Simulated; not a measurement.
**Checking a converged run of CoC2S2N2**

We look at CoC2S2N2: the coordinates of a database entry, unrelaxed (space group C2/m), with 7 atoms per cell. Forces or pressure are large there, so the entry is far from the computed equilibrium and may be faulty or of a sample under other conditions, or the chosen U doesn't suit it. Source: COD entry 4330304, which need not be the ambient phase.

All numbers below come from DFT, PBE+U, PAW, plane waves, scalar-relativistic (development build ahead of 0.2.0).

```yaml
crystal:
  lattice:
    - [5.29795, -1.86252, 0.0]
    - [5.29795, 1.86252, 0.0]
    - [-1.68529, 0.0, 5.93119]
  atoms:
    - { symbol: Co, position: [0.0, 0.0, 0.0] }
    - { symbol: C, position: [0.76443, 0.76443, 0.21862] }
    - { symbol: C, position: [0.23557, 0.23557, 0.78138] }
    - { symbol: "N", position: [0.86195, 0.86195, 0.17294] }
    - { symbol: "N", position: [0.13805, 0.13805, 0.82706] }
    - { symbol: S, position: [0.61852, 0.61852, 0.26806] }
    - { symbol: S, position: [0.38148, 0.38148, 0.73194] }
hamiltonian:
  xc: pbe
  pseudopotentials: { kind: paw }
  hubbard: { sites: [{ species: Co, l: d, u_eff: 3.5 }] }
basis:
  ecutwfc: 420
kpoints:
  mp_grid: { grid: [6, 6, 4] }
scf:
  occupations: { method: fermi_dirac, width: 0.1 }
  lower_state_search: "off"
output:
  forces: true
  stress: true
magnetization:
  spin_polarized: true
```

Launched as:
```sh
dft run input.yaml --threads 2 --pin off --max-ram 5120MiB --backend cpu --events-out ev --progress --plain --runs-dir out
```

Wall time and machine: 25 s on 2 threads of Arm Neoverse V2 (shared host), peak memory 0.69 GiB.

The end of the output:

```
SCF converged after 39 iterations
Magnetization: 2.9998 μB (24.9999 up, 22.0001 down)
Absolute magnetization: 3.0786 μB (∫|ρ↑−ρ↓|, with the PAW one-centre terms)
Spin contamination: 0.0096 ħ² per cell (⟨S²⟩ above its minimum at these occupations)
Per-site moments (μB) at R_I (Å): [(2.4117, 0.8382), (-0.0031, 0.4714), (-0.0031, 0.4714), (0.0282, 0.4714), (0.0282, 0.4714), (0.0484, 0.6829), (0.0484, 0.6829)]
Free energy (F): -8197.028535 eV
Harris-Foulkes:  -8197.028535 eV  (|F-HF|=1.41e-8)
Internal energy: -8197.028313 eV  (E = F + TS)
E sigma→0 (E₀):  -8197.028424 eV
Entropy (-TS):   -0.000223 eV (-0.032 meV/atom)
Fermi energy:    4.315130 eV
--- Forces (eV/Å), atoms counted from 1 ---
  atom   1  Co     0.00000000     0.00000000     0.00000000
  atom   2  C     -3.05680465    -0.00000000     0.49453001
  atom   3  C      3.05680465     0.00000000    -0.49453001
  atom   4  N      3.10795678     0.00000000    -0.68028173
  atom   5  N     -3.10795678    -0.00000000     0.68028173
  atom   6  S     -0.15692557    -0.00000000     0.03815788
  atom   7  S      0.15692557     0.00000000    -0.03815788
--- Stress (GPa, compression-positive) ---
       10.892833       0.000000      -2.856302
        0.000000       0.528843      -0.000000
       -2.856410      -0.000000       1.749504
  P = ⅓ Tr σ = 4.3904 GPa (43.904 kbar)
```

A static U favours moments and orbital order; the result depends on U and need not be the measured state. With one magnetic atom in the cell its copies can only be parallel; orders in a larger cell may lie lower.

No moments are typed, so the program seeds parallel moments of its own.

Site moments are taken inside atomic spheres and don't add up to the total.

Eigenvalues of the Hubbard occupation matrices: Co1 up 0.98 0.99 0.99 1.00 1.00, down 0.03 0.15 0.28 0.97 0.97.

**Question.** Would you trust this as the ground state? If a lower solution is known, describe it.

**Answer.** No. A state 20.9 meV/atom (0.147 eV per cell) lower exists in this cell: spin-polarised, site moments Co1 2.45 μB, total 3.00 μB per cell, a gap of 1.67 eV on the k-mesh (the moments match this run's; the Hubbard occupation eigenvalues here are Co1 up 0.98 0.99 0.99 1.00 1.00, down 0.03 0.15 0.28 0.97 0.97, against Co1 up 0.98 0.99 0.99 0.99 1.00, down 0.04 0.18 0.18 0.97 0.99). It was reached from: usual moment, default search for lower states [Co1 3.00 μB]; usual moment times 1.4, plain SCF [Co1 4.20 μB]. The wrong state matters: forces differ by up to 0.29 eV/Å (largest force 3.37 there, 3.18 eV/Å here). Signs that this run gave and the runs to the lower state didn't: a negative reading of the dielectric operator (it may be a saddle point). The order of the states may change once the cell relaxes. Only collinear orders within this cell were tried; the true ground state may need a larger cell.
